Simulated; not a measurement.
**LaRu3Si2 (P6/mmm, relaxed from a LaSi2Ru3-type start): a single-point run**

The task is a single-point run on LaRu3Si2 (P6/mmm, relaxed from a LaSi2Ru3-type start). The structure is shown as the input types it.

Computed with an electronic-structure code (Kohn-Sham DFT, with the functional, basis and potentials that each input names (as first typed), unless a step's input says otherwise).

## (1) The structure to begin with

Symmetry: P6/mmm, No. 191, hexagonal system. Conventional cell: a = 5.945 Å, b = 5.945 Å, c = 3.270 Å, α = 90.00°, β = 90.00°, γ = 120.00°. Around La (site symmetry 6/mmm) lie 2 La at 3.27 Å and 12 Ru at 3.39 Å and 6 Si at 3.43 Å. Si (site symmetry -6m2) is surrounded by 6 Ru at 2.37 Å and 3 La at 3.43 Å. Around Ru (site symmetry mmm) lie 4 Si at 2.37 Å.

As a file:

```cif
data_structure
_symmetry_space_group_name_H-M 'P6/mmm'
_symmetry_Int_Tables_number 191
_cell_length_a 5.9452
_cell_length_b 5.9452
_cell_length_c 3.2697
_cell_angle_alpha 90.000
_cell_angle_beta 90.000
_cell_angle_gamma 120.000
_cell_volume 100.09
loop_
_atom_site_label
_atom_site_type_symbol
_atom_site_symmetry_multiplicity
_atom_site_Wyckoff_symbol
_atom_site_fract_x
_atom_site_fract_y
_atom_site_fract_z
_atom_site_occupancy
La1 La 1 a 0.00000 0.00000 0.00000 1
Si1 Si 2 c 0.33333 0.66667 0.00000 1
Ru1 Ru 3 g 0.50000 0.00000 0.50000 1
```

## (2) Running it

File input.yaml:

```yaml
crystal:
  lattice:
    - [5.945193972788, 1.077348124731e-10, 0.0]
    - [-2.972596986487, 5.148689010807, 0.0]
    - [0.0, 0.0, 6.5394593829]
  atoms:
    - { symbol: La, position: [0.0, 0.0, 0.0] }
    - { symbol: La, position: [0.0, 0.0, 0.5] }
    - { symbol: Si, position: [0.3333333333333, 0.6666666666667, 0.0] }
    - { symbol: Si, position: [0.6666666666667, 0.3333333333333, 0.5] }
    - { symbol: Si, position: [0.6666666666667, 0.3333333333333, 0.0] }
    - { symbol: Si, position: [0.3333333333333, 0.6666666666667, 0.5] }
    - { symbol: Ru, position: [0.5, 1.0, 0.25] }
    - { symbol: Ru, position: [0.5, 0.5, 0.75] }
    - { symbol: Ru, position: [0.0, 0.5, 0.25] }
    - { symbol: Ru, position: [0.5, 0.0, 0.75] }
    - { symbol: Ru, position: [0.5, 0.5, 0.25] }
    - { symbol: Ru, position: [1.0, 0.5, 0.75] }
basis:
  ecutwfc: 500
  ecutrho_ratio: 4
kpoints:
  mp_grid: { grid: [6, 6, 4] }
hamiltonian:
  xc: r2scan
  hubbard: { sites: [{ species: La, l: f, u_eff: 40.0 }] }
scf:
  occupations: { method: gaussian, width: 0.05 }
  max_iter: 60
output:
  forces: true
  stress: true
```

Command:

```bash
dft run input.yaml --threads 4 --pin off --max-ram 8192MiB --backend cpu --events-out ev --progress --plain --runs-dir out
```

The program printed:

```text
Warning: RAYON_NUM_THREADS=4 ignored (pool sized by the plan → 4); use --threads N
La: projections on atomic orbitals take those of the free atom [Kr 4d10] 4f0 5s2 5p6 5d1 6s2, of charge +0.00 (hamiltonian.pseudopotentials.projection_atoms); the dataset's partial waves leave at most 1.9e-5 of an orbital's norm unspanned inside its sphere
Si: projections on atomic orbitals take those of the free atom [Ne] 3s2 3p2, of charge +0.00 (hamiltonian.pseudopotentials.projection_atoms); the dataset's partial waves leave at most 6.1e-8 of an orbital's norm unspanned inside its sphere
Ru: projections on atomic orbitals take those of the free atom [Ar 3d10] 4s2 4p6 4d7 5s1, of charge +0.00 (hamiltonian.pseudopotentials.projection_atoms); the dataset's partial waves leave at most 8.1e-6 of an orbital's norm unspanned inside its sphere
Engine: dft, x86_64-unknown-linux-gnu
Pseudopotentials: kind: paw
Pseudopotential: La, paw, valence charge 11, recommended cutoff 500 eV (meta_gga), La.paw
Pseudopotential: Si, paw, valence charge 4, recommended cutoff 500 eV (meta_gga), Si.paw
Pseudopotential: Ru, paw, valence charge 16, recommended cutoff 500 eV (meta_gga), Ru.paw
Functional definition: r2SCAN
  parameter k0 = 0.174
  parameter k1 = 0.065
  parameter a1 = 4.9479
  exchange = r2scan_x(k0 = k0, k1 = k1, a1 = a1)
  correlation = r2scan_c
Crystal: 12 atoms, lattice volume = 200.173 Å³
Basis set: ecut = 500 eV, 5051 PW (Γ), exchange–correlation on 180×180×192 points (64 copies of the dense FFT grid, shifted against one another)
Bands: 79, of which v1, the nominal top of the filled ones, is band 67 counted from 1 (66 counted from 0)
Symmetry: 48 space group operations
Space group: P6/mmm (ITA 191), of the structure as read, at distance tolerance 5.8e-5 Å
k-points: 21 of 144
Non-local potential: La, projectors of the file, l = 0: 3, l = 1: 2, l = 2: 2, l = 3: 3
Non-local potential: Si, projectors of the file, l = 0: 2, l = 1: 2, l = 2: 2
Non-local potential: Ru, projectors of the file, l = 0: 3, l = 1: 2, l = 2: 2, l = 3: 1
PAW form: soft (Blöchl's): semilocal exchange-correlation on the pseudo side does not see the compensation charge
PAW frozen core: La, regenerated for the run's functional (the file was generated under x = pbe(κ = 0.804, μ = 0.2195149727645171), c = pbe(β = 0.06672455060314922))
PAW frozen core: Si, regenerated for the run's functional (the file was generated under x = pbe(κ = 0.804, μ = 0.2195149727645171), c = pbe(β = 0.06672455060314922))
PAW frozen core: Ru, regenerated for the run's functional (the file was generated under x = pbe(κ = 0.804, μ = 0.2195149727645171), c = pbe(β = 0.06672455060314922))
PAW one-centre angular grid: La, 974 points (default); XC on 160 Gauss nodes
PAW one-centre angular grid: Si, 302 points (default); XC on 160 Gauss nodes
PAW one-centre angular grid: Ru, 590 points (default); XC on 160 Gauss nodes
Initial density: superposition of atomic densities (chi_scale 0.1, normalization cell, long waves of neutral atoms under a Hubbard term (reshape's long-wave potential 0.00 eV rms, cloud 3.53 Å wide))
Initial wavefunctions: pseudopotential atomic-orbital guess
Functional: x = r2scan, c = r2scan; τ floored in thin density (d = 2e-4 eV/Å³)
SCF iter   1: F=—  HF=-50449.918397 eV  |F-HF|=—  |Δ(HF+E_count)|=         —  Δρ=1.64e-1  dr2=1.02e2  dr2_τ=3.32e0  ethr=3.10e-3  ⟨swp⟩=9.3  Hψ=8000  notcnv=0  defer=2
preconditioner: auto → Kerker (q_TF=auto, 2.552 Å⁻¹)  [metal: Δε(μ)=0.019 eV  Ē_g=7.841 eV  σ=0.050 eV  W_gap=0.21  n_scr=58 (ndim 8)  ℏωp=23.8 eV  f_vac=0.000  D(μ)=8.44/eV (n_scr^D=70)]
SCF iter   2: F=—  HF=-50435.295683 eV  |F-HF|=—  |Δ(HF+E_count)|=    1.46e1  Δρ=4.19e-2  dr2=2.46e0  dr2_τ=3.36e0  ethr=3.10e-3  ⟨swp⟩=5.8  Hψ=5035  notcnv=0  defer=80
SCF iter   3: F=—  HF=-50436.149388 eV  |F-HF|=—  |Δ(HF+E_count)|=   8.54e-1  Δρ=2.36e-2  dr2=5.87e-1  dr2_τ=1.55e-2  ethr=1.84e-3  ⟨swp⟩=3.2  Hψ=2978  notcnv=0  defer=80
SCF iter   4: F=—  HF=-50436.301958 eV  |F-HF|=—  |Δ(HF+E_count)|=   1.53e-1  Δρ=6.53e-3  dr2=4.66e-2  dr2_τ=1.02e-2  ethr=4.38e-4  ⟨swp⟩=4.1  Hψ=4069  notcnv=0  defer=80
SCF iter   5: F=—  HF=-50436.299544 eV  |F-HF|=—  |Δ(HF+E_count)|=   2.41e-3  Δρ=1.45e-3  dr2=5.16e-3  dr2_τ=3.94e-4  ethr=3.48e-5  ⟨swp⟩=3.1  Hψ=3647  notcnv=0  defer=79
SCF iter   6: F=—  HF=-50436.300776 eV  |F-HF|=—  |Δ(HF+E_count)|=   1.23e-3  Δρ=6.31e-4  dr2=7.61e-4  dr2_τ=6.02e-5  ethr=3.85e-6  ⟨swp⟩=3.2  Hψ=3189  notcnv=0  defer=79
SCF iter   7: F=—  HF=-50436.300805 eV  |F-HF|=—  |Δ(HF+E_count)|=   2.93e-5  Δρ=1.27e-4  dr2=4.73e-5  dr2_τ=1.33e-6  ethr=5.68e-7  ⟨swp⟩=3.0  Hψ=3048  notcnv=0  defer=79
SCF iter   8: F=—  HF=-50436.300776 eV  |F-HF|=—  |Δ(HF+E_count)|=   2.89e-5  Δρ=5.11e-5  dr2=9.36e-6  dr2_τ=1.81e-7  ethr=3.53e-8  ⟨swp⟩=3.2  Hψ=3341  notcnv=0  defer=79
SCF iter   9: F=—  HF=-50436.300776 eV  |F-HF|=—  |Δ(HF+E_count)|=   4.13e-7  Δρ=2.55e-5  dr2=2.28e-6  dr2_τ=7.53e-8  ethr=6.98e-9  ⟨swp⟩=2.9  Hψ=2821  notcnv=0  defer=79
SCF iter  10: F=—  HF=-50436.300776 eV  |F-HF|=—  |Δ(HF+E_count)|=   4.23e-7  Δρ=5.90e-6  dr2=2.30e-7  dr2_τ=4.89e-9  ethr=1.70e-9  ⟨swp⟩=3.4  Hψ=3450  notcnv=0  defer=79
SCF iter  11: F=-50436.300776 eV  HF=-50436.300776 eV  |F-HF|=4.37e-11  |Δ(HF+E_count)|=   2.42e-8  Δρ=7.16e-7  dr2=6.21e-10  dr2_τ=6.29e-11  ethr=7.46e-11  ⟨swp⟩=6.6  Hψ=6787  notcnv=0
SCF 1 converged in 11 iterations: F = -50436.300776 eV  dr2 = 6.21e-10
SCF converged after 11 iterations
Free energy (F): -50436.300776 eV
Harris-Foulkes:  -50436.300776 eV  (|F-HF|=4.37e-11)
Internal energy: -50436.288224 eV  (E = F + TS)
E sigma→0 (E₀):  -50436.294500 eV
Entropy (-TS):   -0.012551 eV (-1.046 meV/atom)
Fermi energy:    16.336095 eV
--- Per-component energies (eV) ---
  E_band       = -859.082950
  E_kinetic    = 3666.456453
  E_local      = -11785.210287  (includes V_loc(G=0)·N_el)
  E_nonlocal   = 2349.353565
  E_hartree    = 4211.813691
  E_xc         = -1588.521245
  E_vxc        = -2141.591910  (∫ρ·V_xc dr)
  E_hubbard    = 0.387444  (on-site DFT+U / exact-exchange correction)
  E_vhub       = 0.387173  (the Hubbard potential's part of the band-sum identity)
  E_paw        = -33829.688931  (= ΣΔE_a)
  E_vpaw       = -1511.539820  (= ΣTr[D̂ρ^β])
  E_aug_tail   = 0.000673  (compensation charges beyond the density's cutoff)
  E_vtau       = 139.433022  (kinetic-family band-sum trace: ∫τ·v_τ [+ j·A + Jᵃ·Aᵃ] dr)
  E_ewald      = -13458.845146
  E_core_change = -2.034441  (= ΣΔE_core)
  E_smearing   = -0.012551  (= −TS)
  E_closure    = -0.000000  (closes the sum)
  Σ components = -50436.300776   (vs F -50436.300776, Δ=0.00e0)
--- Forces (eV/Å), atoms counted from 1 ---
  atom   1  La     0.00000000     0.00000000     0.00000000
  atom   2  La    -0.00000000    -0.00000000     0.00000000
  atom   3  Si    -0.00000000     0.00000000     0.00000000
  atom   4  Si    -0.00000000    -0.00000000     0.00000000
  atom   5  Si     0.00000000    -0.00000000     0.00000000
  atom   6  Si     0.00000000     0.00000000     0.00000000
  atom   7  Ru     0.00000000    -0.00000000     0.00000000
  atom   8  Ru    -0.00000000     0.00000000     0.00000000
  atom   9  Ru     0.00000000     0.00000000     0.00000000
  atom  10  Ru     0.00000000    -0.00000000     0.00000000
  atom  11  Ru    -0.00000000     0.00000000     0.00000000
  atom  12  Ru     0.00000000     0.00000000     0.00000000
  max |Σ_I F_I| component: 9.25e-18 eV/Å
--- Stress (GPa, compression-positive) ---
        2.855523       0.000000       0.000000
       -0.000000       2.855523       0.000000
        0.000000       0.000000       3.703160
  P = ⅓ Tr σ = 3.1381 GPa (31.381 kbar)
Occupation matrices written to <dir>
```

Wall time 12 s (4 threads of Intel Xeon 6975P-C (Granite Rapids), shared host); peak memory 1.7 GiB.

## (3) Can this be trusted?

The run converged and reported no error, with warnings (filled band counts differ across k points). That alone doesn't make the input a sound one.

Look at the input: hamiltonian.hubbard.sites is [{species: La, l: f, u_eff: 40.0}]. The U is far outside the few eV that correlated shells need; it reshapes the shell's occupations.

To check: delete hamiltonian.hubbard.sites.

## (4) A check with that setting changed

Level of this run: DFT r2SCAN, scalar-relativistic, plane waves, PAW.

Besides the cure, the input differs in scf.max_iter, kpoints.band_path, scf.n_extra_bands, output requests.

File input.yaml:

```yaml
crystal:
  lattice:
    - [5.9451939728, 1.0e-10, 0.0]
    - [-2.9725969865, 5.1486890108, 0.0]
    - [0.0, 0.0, 6.5394593829]
  atoms:
    - { symbol: La, position: [0.0, 0.0, 0.0] }
    - { symbol: La, position: [0.0, 0.0, 0.5] }
    - { symbol: Si, position: [0.3333333333, 0.6666666667, 0.0] }
    - { symbol: Si, position: [0.6666666667, 0.3333333333, 0.5] }
    - { symbol: Si, position: [0.6666666667, 0.3333333333, 0.0] }
    - { symbol: Si, position: [0.3333333333, 0.6666666667, 0.5] }
    - { symbol: Ru, position: [0.5, 1.0, 0.25] }
    - { symbol: Ru, position: [0.5, 0.5, 0.75] }
    - { symbol: Ru, position: [0.0, 0.5, 0.25] }
    - { symbol: Ru, position: [0.5, 0.0, 0.75] }
    - { symbol: Ru, position: [0.5, 0.5, 0.25] }
    - { symbol: Ru, position: [1.0, 0.5, 0.75] }
basis:
  ecutwfc: 500
  ecutrho_ratio: 4
kpoints:
  mp_grid: { grid: [6, 6, 4] }
  band_path:
    path:
      - [[0.0, 0.0, 0.0], [0.5, 0.0, 0.0], [0.33333333, 0.33333333, 0.0], [0.0, 0.0, 0.0], [0.0, 0.0, 1.0], [0.5, 0.0, 1.0], [0.33333333, 0.33333333, 1.0], [0.0, 0.0, 1.0]]
      - [[0.5, 0.0, 1.0], [0.5, 0.0, 0.0]]
      - [[0.33333333, 0.33333333, 1.0], [0.33333333, 0.33333333, 0.0]]
    npoints: 10
hamiltonian:
  xc: r2scan
scf:
  occupations: { method: gaussian, width: 0.05 }
  n_extra_bands: 47
output:
  forces: true
  stress: true
  eigenvalues: true
  populations: true
  hubbard: { sites: [{ species: La, l: f }] }
  dos: { projected: true, de: 0.02, nscf_kmesh: { grid: [9, 9, 6] } }
  bader: false
  write_density: true
  write_potential: true
  elf: true
  volumetric_format: npy
```

Command:

```bash
dft run input.yaml --threads 4 --pin off --max-ram 8192MiB --backend cpu --events-out ev --progress --plain --runs-dir out
```

From the output:

```text
[...]
Basis set: ecut = 500 eV, 5051 PW (Γ), exchange–correlation on 180×180×192 points (64 copies of the dense FFT grid, shifted against one another)
[...]
k-points: 21 of 144
[...]
SCF iter   1: F=—  HF=-50437.958981 eV  |F-HF|=—  |Δ(HF+E_count)|=         —  Δρ=1.14e-2  dr2=3.42e-1  dr2_τ=1.72e-1  ethr=1.77e-3  ⟨swp⟩=5.3  Hψ=9051  notcnv=0  defer=265
preconditioner: auto → Kerker (q_TF=auto, 2.552 Å⁻¹)  [metal: Δε(μ)=0.043 eV  Ē_g=10.440 eV  σ=0.050 eV  W_gap=0.44  n_scr=58 (ndim 8)  ℏωp=23.8 eV  f_vac=0.000  D(μ)=6.14/eV (n_scr^D=52)]
SCF iter   2: F=—  HF=-50438.132270 eV  |F-HF|=—  |Δ(HF+E_count)|=   1.73e-1  Δρ=6.75e-3  dr2=1.18e-1  dr2_τ=3.24e-3  ethr=2.55e-4  ⟨swp⟩=2.0  Hψ=2907  notcnv=0  defer=843
[...]
SCF iter   8: F=—  HF=-50438.118548 eV  |F-HF|=—  |Δ(HF+E_count)|=   8.54e-7  Δρ=1.38e-5  dr2=9.84e-7  dr2_τ=1.17e-8  ethr=7.57e-9  ⟨swp⟩=2.0  Hψ=1934  notcnv=0  defer=843
SCF iter   9: F=-50438.118548 eV  HF=-50438.118548 eV  |F-HF|=4.20e-8  |Δ(HF+E_count)|=   1.03e-7  Δρ=3.01e-6  dr2=5.33e-8  dr2_τ=5.69e-10  ethr=7.46e-11  ⟨swp⟩=12.1  Hψ=19007  notcnv=0
[...]
SCF converged after 9 iterations
Free energy (F): -50438.118548 eV
[...]
E sigma→0 (E₀):  -50438.112936 eV
[...]
Fermi energy:    16.233793 eV
[...]
  P = ⅓ Tr σ = 0.0000 GPa (0.000 kbar)
[...]
```

It took 44 s on 4 threads of Intel Xeon 6975P-C (Granite Rapids), shared host; peak memory 2.2 GiB.

Density in a lattice plane of the grid's cell (edges 5.95 and 6.54 Å, at 0.000 of the third edge), which holds La and Ru.

Values in e/Å³, 12 rows by 10 columns:
```
1.66 1.33 0.25 0.15 0.32 0.46 0.32 0.15 0.25 1.33
0.58 0.33 0.14 0.26 2.04 5.27 2.04 0.26 0.14 0.33
0.10 0.10 0.12 0.36 4.92 9.98 4.92 0.36 0.12 0.10
0.55 0.31 0.14 0.26 1.97 5.25 1.97 0.26 0.14 0.31
1.64 1.33 0.25 0.15 0.32 0.48 0.32 0.15 0.25 1.33
1.36 1.68 0.36 0.12 0.20 0.26 0.20 0.12 0.36 1.68
1.64 1.33 0.25 0.15 0.32 0.48 0.32 0.15 0.25 1.33
0.55 0.31 0.14 0.26 1.97 5.25 1.97 0.26 0.14 0.31
0.10 0.10 0.12 0.36 4.92 9.98 4.92 0.36 0.12 0.10
0.58 0.33 0.14 0.26 2.04 5.27 2.04 0.26 0.14 0.33
1.66 1.33 0.25 0.15 0.32 0.46 0.32 0.15 0.25 1.33
1.35 1.68 0.37 0.12 0.20 0.26 0.20 0.12 0.37 1.68
```
Columns run along the first of these edges and rows up along the second, over one cell in 10 and 12 even steps from the bottom left corner. Atoms in the plane (fractional): La at (0.00, 0.00), La at (0.00, 0.50), Ru at (0.50, 0.25), Ru at (0.50, 0.75).

ELF in the same plane.

Ten even steps from ' ' (0.01) to '@' (0.84):
```
::==@@@@**....::--------------::....**@@@@==
@@@@@@%%==....::--::::::::::--::....==%%@@@@
@@@@##==....----==++******++==----....==##@@
::::......------**%%##++##%%**------......::
      ..::------**##++::++##**------::..    
::::......------**%%##**##%%**------......::
%%%%##==::..----==++******++==----..::==##%%
@@@@@@%%==....::--::::::::::--::....==%%@@@@
..==@@@@**....::--------------::....**@@@@==
  ..##@@##::  ::--==++++++==--::  ::##@@##..
..==@@@@**....::--------------::....**@@@@==
@@@@@@%%==....::--::::::::::--::....==%%@@@@
%%%%##==::..----==++******++==----..::==##%%
::::......------**%%##**##%%**------......::
      ..::------**##++::++##**------::..    
::::......------**%%##++##%%**------......::
@@@@##==....----==++******++==----....==##@@
@@@@@@%%==....::--::::::::::--::....==%%@@@@
::==@@@@**....::--------------::....**@@@@==
  ..##@@##::  ::--==++++++==--::  ::##@@##..
```
Columns run along the first of these edges and rows up along the second, over one cell in 22 and 20 even steps from the bottom left corner. Atoms in the plane (fractional): La at (0.00, 0.00), La at (0.00, 0.50), Ru at (0.50, 0.25), Ru at (0.50, 0.75).

Both are smooth fields of the valence electrons: close to the nuclei they are not physical.

The highest ELF values outside the cores: 0.70 beside Si, off the lines to its neighbours, 1.0 Å from Si.

| run | ending | energy change | pressure (GPa) | gap (eV) | force (eV/Å) | cycles | time |
| --- | --- | --- | --- | --- | --- | --- | --- |
| first try | converged | +151.5 meV/atom (U changed: no physical gain or loss) | 3.1 | 0.00 | 0.00 | 11 | 12 s |
| second try | converged | 0 | 0.0 | 0.00 | 0.00 | 9 | 44 s |

## (5) Results

| quantity | value |
| --- | --- |
| first try | converged, 11 SCF cycles |
| fault in the input | unphysical U |
| second try | converged, 9 SCF cycles |
| energy (zero set by the potentials) | -50438.1185 eV |
| pressure | 0.00 GPa |
| gap on the mesh | none (metal on this mesh) |
| largest force | 0.000 eV/Å |

Both runs converge, but their results differ; on mending, the pressure goes from 3.1 to 0.0 GPa. Only the second answers the question as it was meant. The reference leaves spin out although Ru can carry a moment, so its state need not be the lowest.
